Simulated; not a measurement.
A point defect in KCl

All numbers below come from an electronic-structure code, DFT PBE, scalar-relativistic, plane waves, PAW. Run with 420 eV cutoff, 2×2×2 k-mesh, shifted by half a step, Gaussian smearing of 0.01 eV, collinear spin in charge +1, -1 alone.

Host crystal, relaxed:

```
CELL_PARAMETERS angstrom
0.00000 3.18885 3.18885
3.18885 0.00000 3.18885
3.18885 3.18885 0.00000
ATOMIC_POSITIONS crystal
K 0.00000 0.00000 0.00000
Cl 0.50000 0.50000 0.50000
```

Supercell of 32 atoms, rows in host cell vectors: -3 1 1; 1 -3 1; 1 1 1. Atoms relax at the host's cell, keeping the symmetry that the supercell leaves at the site. The cell is small, so energies carry finite-size errors of tenths of an eV. The host's Kohn–Sham gap is 5.05 eV. Atoms are taken from and returned to the elements' standard states. Charged cells are corrected for image charges with the computed static dielectric tensor (mean 5.6) and aligned with the host's potential at far atoms (alignment terms reach 0.33 eV; the program doubts the alignment in some charges, where it is up to 0.33 eV). No band-filling term is added, and the Fermi level counts from the host's valence band top.

Spin-orbit coupling is left out, which matters for the bands and energies of heavy elements.

The defect is a foreign atom on a K site at (0.000, 0.000, 0.000) of the host cell.

```json
{"charge": "+1", "E_f at the valence band top (eV)": "0.46", "over the neutral state (eV)": "0.26", "moment (μB)": "1.00", "largest move (Å)": "0.14", "atoms near the site": "6 Cl at 3.33 Å"}
{"charge": "0", "E_f at the valence band top (eV)": "0.20", "over the neutral state (eV)": "0.00", "moment (μB)": "0.00", "largest move (Å)": "0.14", "atoms near the site": "6 Cl at 3.33 Å"}
{"charge": "-1", "E_f at the valence band top (eV)": "5.91", "over the neutral state (eV)": "5.71", "moment (μB)": "0.50", "largest move (Å)": "0.14", "atoms near the site": "6 Cl at 3.33 Å"}
```

Among the charges computed the stable one is 0 at the valence band top and stays so across the gap. In charge +1, -1 the extra carrier would gain by moving to a band edge of the host, so it isn't bound in the gap. In charge +1, -1 the cell has partly filled bands: a level of the defect may be part filled, the carrier may sit in the host's bands, or levels may cross between the k points, so transitions that involve it are doubtful. Fractional moments come from partly filled bands of the small cell.

Task: Which element is it? Judge by the nearest distance in charge 0 and covalent radii.
A. Ta
B. Cd
C. Cs
D. Sb
E. Rh

Result: C. The nearest neighbour is Cl at 3.33 Å, and the summed covalent radii with Cl are 2.46 Å for Cd, 3.46 Å for Cs, 2.44 Å for Rh, 2.41 Å for Sb, 2.72 Å for Ta, so Cs fits best. Bonds can miss such sums by a tenth of an ångström or more.

Cost: 7 of the runs behind this took 4.4 to 75 s of wall time each (median 5.9 s), on 1 to 4 threads of Arm Neoverse N1 or Arm Neoverse V1 (where recorded). Among them: PBE single point, 5.5 s on 4 threads; PBE relaxation (3 runs), 43 to 75 s each on 4 threads. Launch command of the longest: `dft run input.yaml --threads 4 --pin off --max-ram 6144MiB --backend cpu --events-out ev --progress --plain --runs-dir out`. The times give a sense of scale, and aren't a controlled comparison. Some machines were shared with other jobs. The program was a development build.
